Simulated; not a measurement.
Could Ti3AlC exist in this structure?

Plane-wave DFT with scalar-relativistic PAW potentials. The crystal relaxes under PBE to Pm-3m with a = 4.179 Å, 14.60 Å³/atom. No spin polarisation. Whether it is the stable form of this composition wasn't checked.

```
Ti Al C
1.0
     4.17888    0.00000    0.00000
     0.00000    4.17888    0.00000
     0.00000    0.00000    4.17888
Ti Al C
3 1 1
Direct
  0.50000 0.50000 0.00000
  0.50000 0.00000 0.50000
  0.00000 0.50000 0.50000
  0.00000 0.00000 0.00000
  0.50000 0.50000 0.50000
```

Task: Test it against the elements, against displacements at the zone centre and against strain.

Result:
- Energy over the elements: -0.603 eV/atom (PBE, standard states in the same functional, gases uncorrected)
- Optical modes at Γ: all 12 real, 231 to 703 cm⁻¹ (PBEsol, no gap at this level, so no LO-TO term)
- Least eigenvalue of the elastic tensor: 85 GPa (PBEsol, smearing 0.15 eV on a cell relaxed with it; where the run has no gap this value hangs on mesh and smearing)

It passes all three tests. So it is a local minimum against everything tried and bound against the elements. Modes at other wave vectors, other structures and decomposition into other compounds weren't tested here. The modes and the tensor belong to cells relaxed at their own level (14.23 Å³/atom for the tensor), not to the cell shown.

Timing: 9 timed runs behind this took 0.39 to 54 s of wall time each (median 5 s), on 1 to 4 threads of various Arm Neoverse and Intel Xeon processors (where recorded). Among them: PBE cell relaxation (5 atoms), 11 s on 2 threads; PBEsol phonon run, 31 s on 2 threads; PBEsol elastic-constant run (5 atoms), 54 s on one thread. Each time covers all that its run computed. Some hosts were shared, so the times are rough. The program was a development build.
